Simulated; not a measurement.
The system is TiAs.

```
As Ti
1.0
     3.68019    0.00000    0.00000
    -1.84009    3.18714    0.00000
     0.00000    0.00000    6.02367
As Ti
2 2
Direct
  0.33333 0.66667 0.25000
  0.66667 0.33333 0.75000
  0.00000 0.00000 0.00000
  0.00000 0.00000 0.50000
```

The cell is a database's computed one.

* Program: an electronic-structure code
* Task: single point
* Functional: PBEsol
* Potentials or basis: built-in PAW
* Cutoff: 420 eV (not typed: the program's choice for these potentials)
* k mesh: 8 × 8 × 5
* Occupations: fermi-dirac, width 0.05 eV
* Spin: no spin polarisation

On this cell: pressure -3.5 GPa; largest force under 0.003 eV/Å; band gap on the k mesh none (metal or under the smearing width).

The same run follows on a disturbed copy (atoms moved at random, drawn with an rms of 0.05 Å):

```
As Ti
1.0
     3.68019    0.00000    0.00000
    -1.84009    3.18714    0.00000
     0.00000    0.00000    6.02367
As Ti
2 2
Direct
  0.34565 0.66954 0.24646
  0.68048 0.34792 0.75320
  0.99126 0.99308 0.99752
  0.00378 0.00674 0.48263
```

Question: What does the disturbed cell give?

Answer: The energy (extrapolated to zero smearing) moves by +19.9 meV/atom; pressure -2.9 GPa; largest force 0.951 eV/Å; band gap on the k mesh none (metal or under the smearing width).

Forces on the atoms (eV/Å):
```
As  -0.426 -0.051 -0.178
As  -0.186 -0.390 -0.630
Ti   0.405  0.462 -0.120
Ti   0.206 -0.022  0.929
```

Stress tensor (GPa, compression positive):
```
-3.92  0.47  0.06
 0.47 -2.87  0.15
 0.06  0.15 -1.93
```

Caveats: the PAW data sets come from PBE, with cores solved anew for the run's functional, which leaves a small shift of forces and pressure.

Cost: of two timed runs behind this (PBEsol single point; inputs of 4 atoms), the shorter took 3.4 s of wall time and the longer 18 s, on one thread of Intel Xeon at 2.3 GHz. Launch command: `dft run input.yaml --threads 1 --pin off --max-ram 3584MiB --backend cpu --events-out ev --progress --plain --runs-dir out`. The hosts were shared with other jobs. The program was a development build.
